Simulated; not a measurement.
# Cu2O (Cuprite) (Pn-3m): a series of runs

One crystal, Cu2O (Cuprite), is run at these levels: PBE, RPBE; tasks: single point, relaxation of cell and atoms.

All numbers are computed with an electronic-structure code; they aren't measurements. Logs are shortened: lines on timing, memory, paths and dates and some standing lists are left out, and cuts for length are marked.

**Experimental background.**

“Importance of surface oxygen vacancies for ultrafast hot carrier relaxation and transport in Cu2O”, 2021, arxiv:2103.03167 quotes, for a bulk crystal of Cu2O: band gap 2.17 eV (direct).

How close the calculation comes is told below.

## Step 1: Starting point

The structure is cubic, space group Pn-3m (No. 224). Conventional cell: a = 4.260 Å, b = 4.260 Å, c = 4.260 Å, α = 90.00°, β = 90.00°, γ = 90.00°. Around Cu (site symmetry -3m) lie 2 O at 1.84 Å. Around O (site symmetry -43m) lie 4 Cu at 1.84 Å.

## Step 2: Single point, PBE

input.yaml reads:

```yaml
crystal:
  lattice:
    - [4.26, 0.0, 0.0]
    - [0.0, 4.26, 0.0]
    - [0.0, 0.0, 4.26]
  atoms:
    - { symbol: Cu, position: [0.75, 0.25, 0.75] }
    - { symbol: Cu, position: [0.75, 0.75, 0.25] }
    - { symbol: Cu, position: [0.25, 0.75, 0.75] }
    - { symbol: Cu, position: [0.25, 0.25, 0.25] }
    - { symbol: O, position: [0.5, 0.5, 0.5] }
    - { symbol: O, position: [0.0, 0.0, 0.0] }
hamiltonian:
  xc: pbe
  pseudopotentials: { kind: paw }
kpoints:
  mp_grid: { grid: [6, 6, 6] }
scf:
  occupations: { method: gaussian, width: 0.011 }
output:
  forces: true
  stress: true
  eigenvalues: true
```

Potentials or basis: built-in PAW.

Launch:

```sh
> dft run input.yaml --threads 2 --pin off --max-ram 5632MiB --backend cpu --events-out ev --progress --plain --runs-dir out
```

Standard output:

```text
Warning: RAYON_NUM_THREADS=2 ignored (pool sized by the plan → 2); use --threads N
Engine: dft, x86_64-unknown-linux-gnu
Pseudopotentials: kind: paw
Pseudopotential: Cu, paw, valence charge 19, recommended cutoff 420 eV (normal), Cu.paw
Pseudopotential: O, paw, valence charge 6, recommended cutoff 420 eV (normal), O.paw
Functional definition: PBE
  parameter kappa = 0.804
  parameter beta = 0.06672455060314922
  exchange = pbe_x(kappa = kappa, mu = beta*pi^2/3)
  correlation = pbe_c(beta = beta)
Crystal: 6 atoms, lattice volume = 77.309 Å³
Basis set: ecut = 420 eV, 1503 PW (Γ), exchange–correlation on 60×60×60 points (8 copies of the dense FFT grid, shifted against one another)
Bands: 53, of which v1, the nominal top of the filled ones, is band 44 counted from 1 (43 counted from 0)
Symmetry: 48 space group operations
Space group: Pn-3m (ITA 224), of the structure as read, at distance tolerance 4.3e-5 Å
k-points: 20 of 216
Non-local potential: Cu, projectors of the file, l = 0: 3, l = 1: 2, l = 2: 3, l = 3: 1
Non-local potential: O, projectors of the file, l = 0: 2, l = 1: 2, l = 2: 1
PAW form: soft (Blöchl's): semilocal exchange-correlation on the pseudo side does not see the compensation charge
PAW one-centre angular grid: Cu, 590 points (default); XC on 64 Gauss nodes
PAW one-centre angular grid: O, 110 points (default); XC on 64 Gauss nodes
Initial density: superposition of atomic densities (neutral atoms: chi_scale 0, normalization atom), corrected by the library's trained network
Initial wavefunctions: pseudopotential atomic-orbital guess
Functional: x = pbe(κ = 0.804, μ = 0.2195149727645171), c = pbe(β = 0.06672455060314922)
SCF iter   1: F=—  HF=-27632.968752 eV  |F-HF|=—  |Δ(HF+E_count)|=         —  Δρ=1.52e-3  dr2=9.90e-4  ethr=1.77e-3  ⟨swp⟩=6.2  Hψ=3624  notcnv=0
preconditioner: auto → Resta (q_TF=auto, 2.788 Å⁻¹)  ε∞=10.9  [insulator: Δε(μ)=0.536 eV  Ē_g=10.021 eV  σ=0.011 eV  W_gap=1.00  n_scr=26 (ndim 8)  ℏωp=31.6 eV  f_vac=0.023  D(μ)=0.00/eV (n_scr^D=0)  ε∞_Penn≈10.9]
SCF iter   2: F=—  HF=-27632.969823 eV  |F-HF|=—  |Δ(HF+E_count)|=   1.07e-3  Δρ=6.40e-4  dr2=2.12e-4  ethr=1.12e-6  ⟨swp⟩=3.0  Hψ=2311  notcnv=0  defer=60
SCF iter   3: F=—  HF=-27632.970032 eV  |F-HF|=—  |Δ(HF+E_count)|=   2.09e-4  Δρ=8.13e-4  dr2=2.98e-4  ethr=2.41e-7  ⟨swp⟩=2.0  Hψ=1930  notcnv=0  defer=41
automatic band count: iteration 3 solves 52 bands in place of 53: the levels show a gap, and the empty bands left out lie too high to hold charge; the band table lists the bands solved (type scf.n_extra_bands for more)
SCF iter   4: F=—  HF=-27632.970023 eV  |F-HF|=—  |Δ(HF+E_count)|=   8.71e-6  Δρ=1.67e-4  dr2=1.47e-5  ethr=2.41e-7  ⟨swp⟩=2.0  Hψ=1408  notcnv=0  defer=41
SCF iter   5: F=—  HF=-27632.969865 eV  |F-HF|=—  |Δ(HF+E_count)|=   1.58e-4  Δρ=8.62e-5  dr2=6.96e-6  ethr=1.67e-8  ⟨swp⟩=2.0  Hψ=1558  notcnv=0  defer=41
SCF iter   6: F=—  HF=-27632.969865 eV  |F-HF|=—  |Δ(HF+E_count)|=   1.79e-7  Δρ=8.62e-5  dr2=3.19e-6  ethr=7.91e-9  ⟨swp⟩=2.0  Hψ=1538  notcnv=0  defer=41
SCF iter   7: F=-27632.969865 eV  HF=-27632.969864 eV  |F-HF|=6.67e-8  |Δ(HF+E_count)|=   6.63e-7  Δρ=1.18e-5  dr2=5.63e-8  ethr=1.14e-10  ⟨swp⟩=5.7  Hψ=4686  notcnv=0
SCF 1 converged in 7 iterations: F = -27632.969865 eV  dr2 = 5.63e-8
SCF converged after 7 iterations
Free energy (F): -27632.969865 eV
Harris-Foulkes:  -27632.969864 eV  (|F-HF|=6.67e-8)
Internal energy: -27632.969865 eV  (E = F + TS)
E sigma→0 (E₀):  -27632.969865 eV
Fermi energy:    11.265973 eV
--- Per-component energies (eV) ---
  E_band       = -1830.441451
  E_kinetic    = 1544.913951
  E_local      = -19739.529245  (includes V_loc(G=0)·N_el)
  E_nonlocal   = 1675.969317
  E_hartree    = 8615.993053
  E_xc         = -498.753224
  E_vxc        = -641.148258  (∫ρ·V_xc dr)
  E_paw        = -6981.310632  (= ΣΔE_a)
  E_vpaw       = -1902.667563  (= ΣTr[D̂ρ^β])
  E_aug_tail   = 0.006066  (compensation charges beyond the density's cutoff)
  E_ewald      = -12250.259150
  E_smearing   = -0.000000  (= −TS)
  E_closure    = -0.000000  (closes the sum)
  Σ components = -27632.969865   (vs F -27632.969865, Δ=0.00e0)
--- Forces (eV/Å), atoms counted from 1 ---
  atom   1  Cu     0.00000000    -0.00000000     0.00000000
  atom   2  Cu     0.00000000     0.00000000    -0.00000000
  atom   3  Cu     0.00000000    -0.00000000    -0.00000000
  atom   4  Cu     0.00000000     0.00000000    -0.00000000
  atom   5  O      0.00000000     0.00000000    -0.00000000
  atom   6  O      0.00000000    -0.00000000     0.00000000
  max |Σ_I F_I| component: 2.31e-18 eV/Å
--- Stress (GPa, compression-positive) ---
        3.217787       0.000000       0.000000
        0.000000       3.217787       0.000000
        0.000000       0.000000       3.217787
  P = ⅓ Tr σ = 3.2178 GPa (32.178 kbar)
--- Band table (eV; the first three rows and the last of 20) ---
  k-point 0: bands = ["-101.0674", "-101.0660", "-101.0660", "-101.0660", "-58.6266", "-58.6123", "-58.6123", "-58.6123", "-58.3877", "-58.3877", "-58.3801", "-58.3801", "-58.3801", "-58.3767", "-58.3767", "-58.3767", "-9.2098", "-8.4591", "3.7047", "3.7047", "3.7047", "6.0991", "6.1480", "6.1480", "6.1480", "7.9757", "7.9757", "8.1042", "8.1042", "8.1042", "8.9876", "8.9876", "9.1011", "9.1011", "9.1011", "9.2415", "9.2415", "9.2415", "9.4441", "9.4441", "9.4441", "10.9989", "10.9989", "10.9989", "11.5328", "12.2115", "12.2115", "18.9105", "18.9105", "18.9105", "20.2743", "20.2743"]
  k-point 1: bands = ["-101.0673", "-101.0661", "-101.0660", "-101.0660", "-58.6256", "-58.6132", "-58.6123", "-58.6123", "-58.3872", "-58.3870", "-58.3806", "-58.3799", "-58.3799", "-58.3774", "-58.3769", "-58.3769", "-9.1588", "-8.5084", "3.7742", "3.8075", "3.8075", "5.5495", "5.8888", "5.8888", "6.5612", "8.0246", "8.1052", "8.1347", "8.2964", "8.2964", "8.9749", "9.0072", "9.0419", "9.1378", "9.1378", "9.1481", "9.2985", "9.2985", "9.3085", "9.4197", "9.4197", "10.1339", "10.9305", "10.9305", "11.7727", "12.6495", "13.1287", "18.4414", "18.7797", "18.7797", "18.9574", "19.6980"]
  k-point 2: bands = ["-101.0671", "-101.0664", "-101.0660", "-101.0660", "-58.6230", "-58.6158", "-58.6122", "-58.6122", "-58.3858", "-58.3850", "-58.3820", "-58.3795", "-58.3795", "-58.3795", "-58.3773", "-58.3773", "-9.0201", "-8.6441", "3.9915", "4.0833", "4.0833", "4.9161", "5.3764", "5.3764", "7.0164", "8.0082", "8.1749", "8.4099", "8.6178", "8.6178", "8.7881", "8.8610", "8.9453", "9.0610", "9.0887", "9.0887", "9.2151", "9.2603", "9.3451", "9.3451", "9.5930", "9.5930", "10.7475", "10.7475", "12.4247", "13.7306", "13.7342", "16.9927", "18.5183", "18.5183", "18.6360", "18.9418"]
  k-point 19: bands = ["-101.0665", "-101.0663", "-101.0663", "-101.0663", "-58.6271", "-58.6122", "-58.6122", "-58.6122", "-58.3870", "-58.3870", "-58.3870", "-58.3771", "-58.3771", "-58.3769", "-58.3769", "-58.3769", "-9.0299", "-8.5370", "3.8012", "3.8012", "3.8012", "5.2657", "5.2657", "5.2657", "7.7611", "7.7611", "7.7611", "8.4758", "8.4758", "8.7108", "8.7108", "8.7108", "9.0563", "9.0563", "9.0563", "9.2537", "9.2537", "9.2537", "9.3904", "9.3904", "10.0134", "10.4302", "10.4302", "10.4302", "13.4227", "13.4227", "13.4227", "15.8721", "15.8721", "15.8721", "18.0571", "18.6625"]
```

It took 5 s on 2 threads of Intel Xeon at 2.50GHz (Skylake/Cascade Lake), shared host; peak memory 0.4 GiB.

Results:

- Free energy: -27632.9699 eV
- Pressure: 3.2 GPa
- Band gap on the k mesh: 0.53 eV, direct

Caveat: the pressure holds a Pulay correction of +0.4 GPa for the finite cutoff.

## Step 3: Relaxation of cell and atoms, PBE

Edit input.yaml of step 2 so:

```diff
@@ -18,3 +18,3 @@
 scf:
-  occupations: { method: gaussian, width: 0.011 }
+  occupations: { method: fermi_dirac, width: 0.05 }
 output:
@@ -22,2 +22,5 @@
   stress: true
-  eigenvalues: true
+relax:
+  f_tol: 0.01
+  max_steps: 40
+  cell: { stress_tol: 0.05 }
```

Potentials or basis: built-in PAW.

Launch:

```sh
> dft run input.yaml --threads 2 --pin off --max-ram 5632MiB --backend cpu --events-out ev --progress --plain --runs-dir out
```

Wall time 32 s (2 threads of Intel Xeon at 2.50GHz (Skylake/Cascade Lake), shared host); peak memory 0.43 GiB.

Results (log left out):

| Property | Result |
| --- | --- |
| Free energy | -27632.9906 eV |
| Relaxed volume | 13.24 Å³/atom |
| Relaxed cell | a = 4.298 Å, b = 4.298 Å, c = 4.298 Å, α = 90.00°, β = 90.00°, γ = 90.00° |
| Space group after relaxing (to 0.05 Å) | Pn-3m (No. 224) |
| Energy gained by relaxing | 3.5 meV/atom |
| Ionic steps | 7 |
| Pressure after relaxing | 0.0 GPa |

Step by step:
```
step  energy change (eV)  largest force (eV/Å)  volume (Å³)
   1              0.0000                0.0000        77.31
   2             -0.0121                0.0000        78.26
   3             -0.0152                0.0000        79.31
   4             -0.0151                0.0000        79.35
   5             -0.0207                0.0000        79.35
   6             -0.0206                0.0000        79.42
   7             -0.0207                0.0000        79.42
```

Final structure:
```
CELL_PARAMETERS angstrom
4.29847 0.00000 0.00000
0.00000 4.29847 0.00000
0.00000 0.00000 4.29847
ATOMIC_POSITIONS crystal
Cu 0.75000 0.25000 0.75000
Cu 0.75000 0.75000 0.25000
Cu 0.25000 0.75000 0.75000
Cu 0.25000 0.25000 0.25000
O 0.50000 0.50000 0.50000
O 0.00000 0.00000 0.00000
```

Caveat: the plane-wave basis is chosen anew once the cell has moved, so the energies of steps on either side of that aren't comparable; the pressure holds a Pulay correction of +0.4 GPa for the finite cutoff; the run has no spin polarisation. PBE usually gives volumes a little too large and moduli too small.

## Step 4: Relaxation of cell and atoms, RPBE

Edit input.yaml of step 3 so:

```diff
@@ -13,3 +13,3 @@
 hamiltonian:
-  xc: pbe
+  xc: rpbe
   pseudopotentials: { kind: paw }
@@ -22,2 +22,6 @@
   stress: true
+  write_density: true
+  write_potential: true
+  elf: true
+  volumetric_format: npy
 relax:
```

Potentials or basis: built-in PAW.

Launch:

```sh
> dft run input.yaml --threads 2 --pin off --max-ram 5632MiB --backend cpu --events-out ev --progress --plain --runs-dir out
```

Standard output:

```text
Warning: RAYON_NUM_THREADS=2 ignored (pool sized by the plan → 2); use --threads N
[... 4 set-up lines as earlier in the session ...]
Functional definition: RPBE
[... 2 set-up lines as earlier in the session ...]
[... 149 lines left out ...]
  k-point 19: bands = ["-101.9295", "-101.9294", "-101.9294", "-101.9294", "-59.3925", "-59.3818", "-59.3818", "-59.3818", "-59.1819", "-59.1819", "-59.1819", "-59.1747", "-59.1747", "-59.1746", "-59.1746", "-59.1746", "-9.5631", "-9.1588", "3.4137", "3.4137", "3.4137", "4.7800", "4.7800", "4.7800", "7.1508", "7.1508", "7.1508", "7.8033", "7.8033", "7.9965", "7.9965", "7.9965", "8.3153", "8.3153", "8.3153", "8.4881", "8.4881", "8.4881", "8.5999", "8.5999", "9.1447", "9.5495", "9.5495", "9.5495", "12.6148", "12.6148", "12.6148", "14.7393", "14.7393", "14.7393", "17.0143", "17.1533", "23.5908"]
--- Relaxed structure (5 steps of the walk, 5 accepted, 2 SCFs on fresh bases) ---
  F+E_penalty+E_count = -27657.37911834 eV   max|allowed force component| = 3.200e-17 eV/Å   (the final SCF, on the basis selected at the relaxed cell)
  cell:  # Å, volume = 82.5718 Å³
    - [4.354556229693911, -1.520682185255755e-33, 4.012354050806742e-34]
    - [-1.2638915260041235e-33, 4.354556229693911, 3.209883240645393e-35]
    - [1.0432120532097528e-33, 4.012354050806741e-35, 4.354556229693911]
  atoms:
    - { symbol: Cu, position: [0.7499999999999999, 0.25, 0.7499999999999999] }
    - { symbol: Cu, position: [0.7499999999999999, 0.7499999999999999, 0.25] }
    - { symbol: Cu, position: [0.25, 0.7499999999999999, 0.7499999999999999] }
    - { symbol: Cu, position: [0.25, 0.25, 0.25] }
    - { symbol: O, position: [0.5, 0.5, 0.5] }
    - { symbol: O, position: [3.343996292527002e-35, -3.729726454960366e-35, 1.5811226831482914e-36] }
```

rho_z.tsv:

```text
# z_ang	rho[e/angstrom^3]
# format = dft-planar-average/11
# lattice	4.354556230	-0.000000000	0.000000000
# lattice	-0.000000000	4.354556230	0.000000000
# lattice	0.000000000	0.000000000	4.354556230
# sites	6
# site	29	3.265917172	1.088639057	3.265917172
# site	29	3.265917172	3.265917172	1.088639057
# site	29	1.088639057	3.265917172	3.265917172
# site	29	1.088639057	1.088639057	1.088639057
# site	8	2.177278115	2.177278115	2.177278115
# site	8	0.000000000	-0.000000000	0.000000000
0.000000	4.641863e-1
0.145152	4.487856e-1
0.290304	4.225758e-1
0.435456	4.487739e-1
0.580607	6.348423e-1
0.725759	1.128098e0
[... 22 lines left out ...]
4.064252	4.225758e-1
4.209404	4.487856e-1
```

v_z.tsv:

```text
# z_ang	v_es[eV]	v_tot[eV]
# format = dft-planar-average/11
# xc	rpbe
# density_cutoff_ev	1680
# datasets	Cu=:simpson_from_first_knot:soft:shift=703526	O=:simpson_from_first_knot:soft:shift=155083
# lattice	4.354556230	-0.000000000	0.000000000
# lattice	-0.000000000	4.354556230	0.000000000
# lattice	0.000000000	0.000000000	4.354556230
# sites	6
# site	29	3.265917172	1.088639057	3.265917172
# site	29	3.265917172	3.265917172	1.088639057
# site	29	1.088639057	3.265917172	3.265917172
# site	29	1.088639057	1.088639057	1.088639057
# site	8	2.177278115	2.177278115	2.177278115
# site	8	0.000000000	-0.000000000	0.000000000
0.000000	8.288534e0	-1.180134e0
0.145152	8.230453e0	-1.312622e0
0.290304	7.770857e0	-1.954984e0
0.435456	6.609447e0	-3.337037e0
0.580607	5.063123e0	-5.114982e0
0.725759	3.421702e0	-7.012623e0
[... 22 lines left out ...]
4.064252	7.770857e0	-1.954984e0
4.209404	8.230453e0	-1.312622e0
```

It took 34 s on 2 threads of Intel Xeon at 2.50GHz (Skylake/Cascade Lake), shared host; peak memory 0.44 GiB.

Results:

```
Free energy                            : -27657.3791 eV
Relaxed volume                         : 13.76 Å³/atom
Relaxed cell                           : a = 4.355 Å, b = 4.355 Å, c = 4.355 Å, α = 90.00°, β = 90.00°, γ = 90.00°
Space group after relaxing (to 0.05 Å) : Pn-3m (No. 224)
Energy gained by relaxing              : 19.5 meV/atom
Ionic steps                            : 7
Pressure after relaxing                : 0.0 GPa
Band gap on the k mesh                 : 0.40 eV, direct
```

The path:
| step | energy change (eV) | largest force (eV/Å) | volume (Å³) |
| --- | --- | --- | --- |
| 1 | 0.0000 | 0.0000 | 77.31 |
| 2 | -0.0747 | 0.0000 | 79.56 |
| 3 | -0.1023 | 0.0000 | 82.10 |
| 4 | -0.1021 | 0.0000 | 82.37 |
| 5 | -0.1169 | 0.0000 | 82.37 |
| 6 | -0.1166 | 0.0000 | 82.57 |
| 7 | -0.1169 | 0.0000 | 82.57 |

Final structure:
```yaml
crystal:
  lattice:
    - [4.35456, 0.00000, 0.00000]
    - [0.00000, 4.35456, 0.00000]
    - [0.00000, 0.00000, 4.35456]
  atoms:
    - { symbol: Cu, position: [0.75000, 0.25000, 0.75000] }
    - { symbol: Cu, position: [0.75000, 0.75000, 0.25000] }
    - { symbol: Cu, position: [0.25000, 0.75000, 0.75000] }
    - { symbol: Cu, position: [0.25000, 0.25000, 0.25000] }
    - { symbol: O, position: [0.50000, 0.50000, 0.50000] }
    - { symbol: O, position: [0.00000, 0.00000, 0.00000] }
```

Caveat: the plane-wave basis is chosen anew once the cell has moved, so the energies of steps on either side of that aren't comparable; the pressure holds a Pulay correction of +0.4 GPa for the finite cutoff; the PAW data sets come from PBE, with cores solved anew for the run's functional, which leaves a small shift of forces and pressure. Zero-point motion and thermal expansion aren't in these numbers.

## Step 5: The runs side by side

| task | level | cell | smearing | gap on the mesh (eV) | pressure (GPa) | relaxed volume (Å³/atom) |
| --- | --- | --- | --- | --- | --- | --- |
| single point | PBE | as given | gaussian 0.011 eV | 0.53 | 3.2 | - |
| relaxation of cell and atoms | PBE | relaxed | fermi-dirac 0.05 eV | - | 0.0 | 13.24 |
| relaxation of cell and atoms | RPBE | relaxed | fermi-dirac 0.05 eV | 0.40 | 0.0 | 13.76 |

Alike in all rows: potentials or basis built-in PAW; no spin polarisation; k mesh 6 × 6 × 6; cutoff (eV) 420.

Caveats: the plane-wave basis is chosen anew once the cell has moved, so the energies of steps on either side of that aren't comparable (some runs); the run has no spin polarisation (some runs); the PAW data sets come from PBE, with cores solved anew for the run's functional, which leaves a small shift of forces and pressure (some runs).

Total energies depend on the potentials used, so only differences within one code and one set of settings carry meaning.

## Step 6: Comparison with measurements

Step 2. Against the measured gap of Cu2O, 2.17 eV (direct; quoted in “Importance of surface oxygen vacancies for ultrafast hot carrier relaxation and transport in Cu2O”, 2021, arxiv:2103.03167), the calculated 0.53 eV is off by -1.64 eV. So large a miss can be the level of theory's own, or it may mean another phase, state or a wrong row. The value is that of PBE on a finite k mesh, which can miss the band edges, without temperature or zero-point motion. Semilocal functionals fall short of measured gaps as a rule.
